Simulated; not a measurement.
Computed properties of TiS

```xyz
4
Lattice="3.2673 0.0000 0.0000 -1.6336 2.8296 0.0000 0.0000 0.0000 6.4315" Properties=species:S:1:pos:R:3 pbc="T T T"
Ti    0.0000    0.0000    0.0000
Ti    0.0000    0.0000    3.2157
S     0.0000    1.8864    1.6079
S     1.6336    0.9432    4.8236
```

Atom numbers follow the list: Ti1, Ti2, S3, S4.

Structure from Materials Project entry mp-554462 (possibly hypothetical), not relaxed further.

Methods: DFT, r2SCAN, all-electron LAPW, scalar-relativistic; DFT, r2SCAN, PAW with the program's default frozen-core files, scalar-relativistic.

For LAPW: a Γ-centred 13×13×6 k mesh, Fermi–Dirac smearing of 0.03 eV, basis error target 1 meV/atom, no spin polarisation. PAW takes a cutoff of 500 eV at this cell (files made with PBE, cores remade for this functional). The runs share mesh, smearing and spin set-up. Values come from LAPW unless marked.

- Löwdin charges (with 0.34 e of the cell spilling out of the atomic basis, so their sizes and signs hang on that basis): Ti1 0.50, S3 -0.33 e
- Pressure at this cell: -4.4 kbar
- Stress xx, yy, zz (compression positive): -0.27, -0.27, -0.78 GPa
- Band gap: none at this level of theory (metallic, semimetallic, or a small gap that the functional closes)
- Volume per atom: 14.86 Å³

Q: Predict this quantity. Density of states at the Fermi level (0.2 eV bin).

A: 2.34 states/eV per cell.

Q: Give the computed value. Bader charges (from the PAW run).

A: Ti1 +1.47, S3 -1.47 e.

Timing: of two timed runs behind this (inputs of 4 atoms), the shorter took 47 s of wall time and the longer 58 s, on one thread (processor not recorded). The program was a development build.
